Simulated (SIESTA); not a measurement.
Crystal: TiAu.

```xyz
2
Lattice="2.9865 0.0000 0.0000 -1.4932 2.5864 0.0000 0.0000 0.0000 4.5540" Properties=species:S:1:pos:R:3 pbc="T T T"
Au    0.0000    1.7242    2.2770
Ti    0.0000    0.0000    0.0000
```

Measurements of this composition are mostly on another form, of space group No. 51.

```yaml
Program: SIESTA 5.4.2
Task: single point
Functional: PBE
Potentials_or_basis: PseudoDojo 0.4 standard (PBE files)
Basis: DZP (energy shift 0.003 Ry; two zetas on semicore shells)
Grid_cutoff: 800 Ry
Energy_shift: 0.003 Ry
k_mesh: 10 × 10 × 6
Occupations: fermi-dirac, width 0.05 eV
Spin: no spin polarisation
```

On this cell: pressure -0.9 GPa; largest force under 0.003 eV/Å; band gap on the k mesh none (metal or under the smearing width).

The same run follows on a disturbed copy (atoms moved at random, drawn with an rms of 0.05 Å):

```
CELL_PARAMETERS angstrom
2.98648 0.00000 0.00000
-1.49324 2.58636 0.00000
0.00000 0.00000 4.55402
ATOMIC_POSITIONS crystal
Au 0.32064 0.65722 0.50385
Ti 0.01452 0.01342 0.99395
```

Task: What changes?

Result: The energy (extrapolated to zero smearing) moves by +6.6 meV/atom; pressure -0.6 GPa; largest force 0.340 eV/Å; band gap on the k mesh none (metal or under the smearing width).

Forces on the atoms (eV/Å):
```
Au   0.090  0.133 -0.300
Ti  -0.089 -0.133  0.299
```

Stress tensor (GPa, compression positive):
```
-2.15 -0.77 -0.08
-0.77 -0.26 -0.13
-0.08 -0.13  0.55
```

Caveats: short orbitals over semicore shells can move pressures by several GPa; the basis of atomic orbitals isn't converged, which shifts pressures, moduli and gaps.

Time and hardware: two timed runs behind this (PBE single point; inputs of 2 atoms) needed 80 s of wall time each, on one thread of Arm Neoverse V1. Launch command: `siesta TiAu.fdf > TiAu.out 2>&1`. The hosts were shared with other jobs.
